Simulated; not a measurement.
A point defect in Si

Computed with an electronic-structure code, DFT PBE, scalar-relativistic, plane waves, PAW. Run with 420 eV cutoff, 3×3×3 k-mesh, Gaussian smearing of 0.01 eV, collinear spin in charge +1 alone.

Host crystal, relaxed:

```cif
data_structure
_symmetry_space_group_name_H-M 'P 1'
_symmetry_Int_Tables_number 1
_cell_length_a 3.8679
_cell_length_b 3.8679
_cell_length_c 3.8679
_cell_angle_alpha 60.000
_cell_angle_beta 60.000
_cell_angle_gamma 60.000
_cell_volume 40.92
loop_
_atom_site_label
_atom_site_type_symbol
_atom_site_fract_x
_atom_site_fract_y
_atom_site_fract_z
_atom_site_occupancy
Si1 Si 0.75000 0.75000 0.75000 1
Si2 Si 0.50000 0.50000 0.50000 1
```

Supercell of 32 atoms, rows in host cell vectors: -1 3 -1; 3 -1 -1; -1 -1 -1. Atoms relax at the host's cell from a start displaced at random by 0.06 Å near the defect, so other minima may exist. The cell is small, so energies carry finite-size errors of tenths of an eV. The host's Kohn–Sham gap is 0.61 eV. Atoms are taken from and returned to the elements' standard states. Charged cells are corrected for image charges with the computed static dielectric tensor (mean 13.0) and aligned with the host's potential at far atoms (alignment terms reach 0.26 eV; the program doubts the alignment in some charges, where it is up to 0.26 eV). No band-filling term is added, and the Fermi level counts from the host's valence band top.

The defect is a foreign atom on a Si site at (0.750, 0.750, 0.750) of the host cell.

```tsv
charge	E_f at the valence band top (eV)	over the neutral state (eV)	moment (μB)	largest move (Å)	atoms near the site
+2	0.82	-0.46	0.00	0.15	4 Si at 2.52 Å
+1	0.88	-0.39	0.41	0.17	4 Si at 2.54 Å
0	1.27	0.00	0.00	0.19	4 Si at 2.56 Å
```

Among the charges computed the stable one is +2 at the valence band top, changing to +1 at 0.06 eV, changing to 0 at 0.39 eV. In charge +1 the cell has partly filled bands: a level of the defect may be part filled, the carrier may sit in the host's bands, or levels may cross between the k points, so transitions that involve it are doubtful. Fractional moments come from partly filled bands of the small cell.

(1) Which element is it? Judge by the nearest distance in charge 0 and covalent radii.
A. Se
B. Be
C. B
D. K
E. P

Results:

(1) A. The nearest neighbour is Si at 2.56 Å, and the summed covalent radii with Si are 1.95 Å for B, 2.07 Å for Be, 3.14 Å for K, 2.18 Å for P, 2.31 Å for Se, so Se fits best. Bonds can miss such sums by a tenth of an ångström or more.

Cost: 4 runs of about 53 core-minutes in all, on Intel Xeon Processor @ 2.10GHz (Emerald Rapids) (shared hosts).